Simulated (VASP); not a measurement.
# PtS (P4_2/mmc) in VASP: single point with r2SCAN

Aim: the single point of PtS with r2SCAN.

Program: VASP 6.6.1. These are calculated values, not measurements. Logs are shortened: lines on timing, memory, paths and dates and some standing lists are left out, and cuts for length are marked.

## (1) The crystal as given

It takes space group P4_2/mmc (No. 131, tetragonal). Conventional cell: a = 3.494 Å, b = 3.494 Å, c = 6.116 Å, α = 90.00°, β = 90.00°, γ = 90.00°. Around Pt (site symmetry mmm) lie 4 S at 2.32 Å. S (site symmetry -4m2) is surrounded by 4 Pt at 2.32 Å.

The cell comes from a database or a generator and needn't be the stable form of this composition.

## (2) Single point, r2SCAN

Contents of POSCAR:

```
PtS
1.0
    3.4944617300      0.0000000000      0.0000000000
    0.0000000000      3.4944617300      0.0000000000
    0.0000000000      0.0000000000      6.1162938900
Pt S
2 2
Direct
    0.5000000000      0.0000000000      0.5000000000
    0.0000000000      0.5000000000      0.0000000000
    0.0000000000      0.0000000000      0.7500000000
    0.0000000000      0.0000000000      0.2500000000
```

Contents of INCAR.step1:

```
SYSTEM = PtS
PREC = Accurate ; ENCUT = 520
ISMEAR = -1 ; SIGMA = 0.01
LREAL = .FALSE. ; LASPH = .TRUE.
NELM = 100 ; NBANDS = 24
GGA = PE ; ALGO = Normal
EDIFF = 1E-4 ; LWAVE = .TRUE.
LCHARG = .FALSE.
```

Contents of INCAR.step2:

```
SYSTEM = PtS
PREC = Accurate ; ENCUT = 520
EDIFF = 1E-7 ; ISMEAR = -1
SIGMA = 0.01 ; LREAL = .FALSE.
LASPH = .TRUE. ; NELM = 100
ALGO = Normal ; ISIF = 2
LWAVE = .FALSE. ; LCHARG = .FALSE.
METAGGA = R2SCAN ; LMIXTAU = .TRUE.
NBANDS = 24 ; ISTART = 1
```

Contents of KPOINTS:

```
regular mesh
0
G
  8 8 5
  0 0 0
```

Potentials or basis: VASP PAW PBE potentials, release 64 (Pt, S).

Started as:

```console
> cat potpaw_PBE.64/Pt/POTCAR potpaw_PBE.64/S/POTCAR > POTCAR
> cp INCAR.step1 INCAR
> mpirun -np 1 vasp_std > vasp.out
> cp INCAR.step2 INCAR
> mpirun -np 1 vasp_std > vasp.out
```

OUTCAR:

```text
SYSTEM = PtS
   PREC = Accurate
   ENCUT = 520
   EDIFF = 1E-7
   ISMEAR = -1
   LREAL = .FALSE.
   LASPH = .TRUE.
   NELM = 100
   ISIF = 2
   METAGGA = R2SCAN
   ISTART = 1

 ion  position               nearest neighbor table
   1  0.500  0.000  0.500-   3 2.32   4 2.32   3 2.32   4 2.32
   2  0.000  0.500  0.000-   3 2.32   4 2.32   3 2.32   4 2.32
   3  0.000  0.000  0.750-   1 2.32   2 2.32   2 2.32   1 2.32
   4  0.000  0.000  0.250-   1 2.32   2 2.32   2 2.32   1 2.32

  LATTYP: Found a simple tetragonal cell.
 ALAT       =     3.4944617300
 C/A-ratio  =     1.7502821214

  Lattice vectors:

 A1 = (   3.4944617300,   0.0000000000,   0.0000000000)
 A2 = (   0.0000000000,   3.4944617300,   0.0000000000)
 A3 = (   0.0000000000,   0.0000000000,   6.1162938900)

Analysis of symmetry for initial positions (statically):
=====================================================================
 Subroutine PRICEL returns:
 Original cell was already a primitive cell.

 Routine SETGRP: Setting up the symmetry group for a
 simple tetragonal supercell.

 Subroutine GETGRP returns: Found 16 space group operations
 (whereof  8 operations were pure point group operations)
 out of a pool of 16 trial point group operations.

The static configuration has the point symmetry D_2h.
 The point group associated with its full space group is D_4h.

Analysis of symmetry for dynamics (positions and initial velocities):
=====================================================================
 Subroutine PRICEL returns:
 Original cell was already a primitive cell.

 Routine SETGRP: Setting up the symmetry group for a
 simple tetragonal supercell.

 Subroutine GETGRP returns: Found 16 space group operations
 (whereof  8 operations were pure point group operations)
 out of a pool of 16 trial point group operations.

The dynamic configuration has the point symmetry D_2h.
 The point group associated with its full space group is D_4h.

 Subroutine INISYM returns: Found 16 space group operations
 (whereof  8 operations are pure point group operations),
 and found     1 'primitive' translations

[... 93 lines left out ...]
   LNONCOLLINEAR =      F non collinear calculations
   LSORBIT =      F    spin-orbit coupling
   LASPH  =      T    aspherical Exc in radial PAW
   ENCUT  =  520.0 eV  38.22 Ry    6.18 a.u.   6.50  6.50 11.37*2*pi/ulx,y,z
   NELM   =    100;   NELMIN=  2; NELMDL=  0     # of ELM steps
   EDIFF  = 0.1E-06   stopping-criterion for ELM
   LREAL  =      F    real-space projection
   EDIFFG = 0.1E-05   stopping-criterion for IOM
   NSW    =      0    number of steps for IOM
   IBRION =     -1    ionic relax: 0-MD 1-quasi-New 2-CG
   NFREE  =      0    steps in history (QN), initial steepest desc. (CG)
   ISIF   =      2    stress and relaxation
   ISYM   =      2    0-nonsym 1-usesym 2-fastsym
   POTIM  = 0.5000    time-step for ionic-motion
   TEBEG  =    0.0;   TEEND  =   0.0 temperature during run
   PSTRESS=    0.0 pullay stress
   NELECT =      32.0000    total number of electrons
   NUPDOWN=      -1.0000    fix difference up-down
   EMIN   =  10.00;   EMAX   =-10.00  energy-range for DOS
   EFERMI =   0.00;   METHOD = LEGACY
   ISMEAR =    -1;   SIGMA  =   0.01  broadening in eV -4-tet -1-fermi 0-gaus
   EFERMI_NEDOS =   21; number of points for ismear=-14 and -15
   IALGO  =     38    algorithm
   IMIX   =      4    mixing-type and parameters
     AMIX     =   0.40;   BMIX     =  1.00
     AMIX_MAG =   1.60;   BMIX_MAG =  1.00
  volume/ion in A,a.u.               =      18.67       126.00
  Fermi-wavevector in a.u.,A,eV,Ry     =   1.234171  2.332244 20.724081  1.523177
  Thomas-Fermi vector in A             =   2.368871
   LORBIT       =      0    0 simple, 1 ext, 2 COOP (PROOUT), +10 PAW based schemes
   METAGGA = R2SCAN    functional components
   LHFCALC =     F    Hartree Fock is set to
   AEXX    =    0.0000 exact exchange contribution
   IVDW    =     0    specifies the selected vdW correction
   LEPSILON=     F    determine dielectric tensor
   LRPA    =     F    only Hartree local field effects (RPA)
 non-spin polarized calculation
  energy-cutoff  :      520.00
  volume of cell :       74.69
 maximum number of plane-waves:      2039
 NGX is ok and might be reduce to    28
   NGX = 13   NGY = 13   NGZ = 23

 number of electron      32.0000005 magnetization

 Free energy of the ion-electron system (eV)
  ---------------------------------------------------
  ext. energy  EPLUGINS =         0.00000000
  ---------------------------------------------------
  free energy    TOTEN  =      -121.17276318 eV

  energy without entropy =     -121.17276318  energy(sigma->0) =     -121.17276318

 E-fermi :   6.6747     XC(G=0): -11.5751

 val. band max:        6.4153807121   @ k =   0.5000   0.5000   0.0000
 cond. band min:       7.1049465747   @ k =   0.5000   0.5000   0.0000
 fundamental gap:      0.6895658626
 Fermi energy:         6.6746628024

 k-point     1 :       0.0000    0.0000    0.0000
  band No.  band energies     occupation
      1      -9.5809      2.00000
      2      -7.3722      2.00000
      3      -2.6211      2.00000
      4       0.0131      2.00000
      5       0.0131      2.00000
      6       2.0785      2.00000
[... 637 lines left out ...]
     23      15.7297      0.00000
     24      16.1114      0.00000

 [... further k-points ...]

------------------------ aborting loop because EDIFF is reached ----------------------------------------

  FORCE on cell =-STRESS in cart. coord.  units (eV):
  Direction    XX          YY          ZZ          XY          YZ          ZX
  --------------------------------------------------------------------------------------
  -------------------------------------------------------------------------------------
  Total        0.0087761      0.0087761     -0.0673027      0.0000000      0.0000000      0.0000000
  in kB        0.1882620      0.1882620     -1.4437570      0.0000000      0.0000000      0.0000000
  external PRESSURE =      -0.3557443 kB  Pullay stress =       0.0000000 kB

 VOLUME and BASIS-vectors are now :
 -----------------------------------------------------------------------------
  energy-cutoff  :      520.00
  volume of cell :       74.69
      direct lattice vectors                 reciprocal lattice vectors
     3.494461730  0.000000000  0.000000000     0.286167106  0.000000000  0.000000000
     0.000000000  3.494461730  0.000000000     0.000000000  0.286167106  0.000000000
     0.000000000  0.000000000  6.116293890     0.000000000  0.000000000  0.163497703

 POSITION                                       TOTAL-FORCE (eV/Angst)
 -----------------------------------------------------------------------------------
      1.74723      0.00000      3.05815         0.000000      0.000000      0.000000
      0.00000      1.74723      0.00000         0.000000      0.000000      0.000000
      0.00000      0.00000      4.58722         0.000000     -0.000000     -0.000000
      0.00000      0.00000      1.52907         0.000000      0.000000      0.000000
 -----------------------------------------------------------------------------------
    total drift:                                0.000000      0.000000      0.000000

  FREE ENERGIE OF THE ION-ELECTRON SYSTEM (eV)
  ---------------------------------------------------
  free  energy   TOTEN  =      -121.1727631828 eV

  energy  without entropy=     -121.1727631828  energy(sigma->0) =     -121.17276318
```

OSZICAR.step1:

```text
N       E                     dE             d eps       ncg     rms          rms(c)
DAV:   1     0.175500149816E+03    0.17550E+03   -0.15068E+04  2160   0.121E+03
DAV:   2    -0.148385261852E+02   -0.19034E+03   -0.17580E+03  2584   0.251E+02
DAV:   3    -0.230673514930E+02   -0.82288E+01   -0.81310E+01  2784   0.523E+01
DAV:   4    -0.231759662666E+02   -0.10861E+00   -0.10859E+00  2464   0.672E+00
DAV:   5    -0.231781252819E+02   -0.21590E-02   -0.21588E-02  2824   0.947E-01    0.203E+01
DAV:   6    -0.222450423716E+02    0.93308E+00   -0.29390E+00  2200   0.138E+01    0.108E+01
DAV:   7    -0.221668886847E+02    0.78154E-01   -0.27783E-01  2416   0.445E+00    0.511E+00
DAV:   8    -0.221473055916E+02    0.19583E-01   -0.40924E-02  2688   0.157E+00    0.485E-01
DAV:   9    -0.221466980766E+02    0.60751E-03   -0.31926E-03  2552   0.401E-01    0.275E-01
DAV:  10    -0.221468188964E+02   -0.12082E-03   -0.75801E-04  2608   0.168E-01    0.485E-02
DAV:  11    -0.221468050374E+02    0.13859E-04   -0.38051E-05  1584   0.391E-02
   1 F= -.22146805E+02 E0= -.22146805E+02  d E =-.964351E-11
```

Run time: 3.9 min. Hardware: 1 thread of Intel Xeon Platinum 8259CL at 2.50GHz (Skylake/Cascade Lake), shared host; peak memory 0.24 GiB.

Results:

| Item | Value |
| --- | --- |
| Free energy | -121.1728 eV |
| Pressure | 0.0 GPa |
| Band gap on the k mesh | 0.69 eV, direct |

Caveat: the PAW data sets were made with another functional, which shifts forces and pressure a little; spin-orbit coupling is left out, which moves the levels of the heavy elements; an odd mesh through Γ misses points on the zone boundary, where band edges often lie.
